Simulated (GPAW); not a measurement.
The system is BiO.

```
Bi O
1.0
     1.99990    1.15464    3.12233
    -1.99990    1.15464    3.12233
     0.00000   -2.30928    3.12233
Bi O
1 1
Direct
  0.00727 0.00727 0.00727
  0.26773 0.26773 0.26773
```

The cell comes from a database or a generator and needn't be the stable form of this composition.

```yaml
Program: GPAW 26.7.0
Task: relaxation of cell and atoms
Functional: PBEsol
Dispersion: D3(BJ)+ATM
Potentials_or_basis: PAW data sets generated in the run's folder for this functional
Cutoff: 800 eV
Basis: pw
k_mesh: 6 × 6 × 6
Occupations: fermi-dirac, width 0.05 eV
Spin: no spin polarisation
```

At the start: pressure -4.8 GPa; volume 21.63 Å³/atom.

Question: How do energy, volume and symmetry change on relaxing?

Answer: Over 6 steps the energy falls by 19.6 meV/atom and the volume is 20.39 Å³/atom (-5.7 %); space group R3m (No. 160, to 0.05 Å).

The path:
| step | energy change (eV) | largest force (eV/Å) | pressure (GPa) | volume (Å³) |
| --- | --- | --- | --- | --- |
| 1 | 0.0000 | 0.0677 | -4.82 | 43.26 |
| 2 | -0.0160 | 0.0597 | -3.80 | 42.66 |
| 3 | -0.0388 | 0.0208 | 0.35 | 40.62 |
| 4 | -0.0391 | 0.0221 | 0.00 | 40.77 |
| 5 | -0.0391 | 0.0198 | -0.01 | 40.78 |
| 6 | -0.0392 | 0.0023 | 0.00 | 40.78 |

Final structure:
```
CELL_PARAMETERS angstrom
1.96298 1.13332 3.05481
-1.96298 1.13332 3.05481
0.00000 -2.26665 3.05481
ATOMIC_POSITIONS crystal
Bi 0.00816 0.00816 0.00816
O 0.26684 0.26684 0.26684
```

Caveat: the real-space grid changes only in steps as the cell moves; an odd number of electrons without spin polarisation forces a metal; a magnetic or distorted state may lie lower; pairwise dispersion overbinds metals, which lowers pressure and volume.

The GPAW run behind this (2 atoms in its input) took 1.8 min (wall time) on one thread of Arm Neoverse V2. The host was shared, so the time is rough.
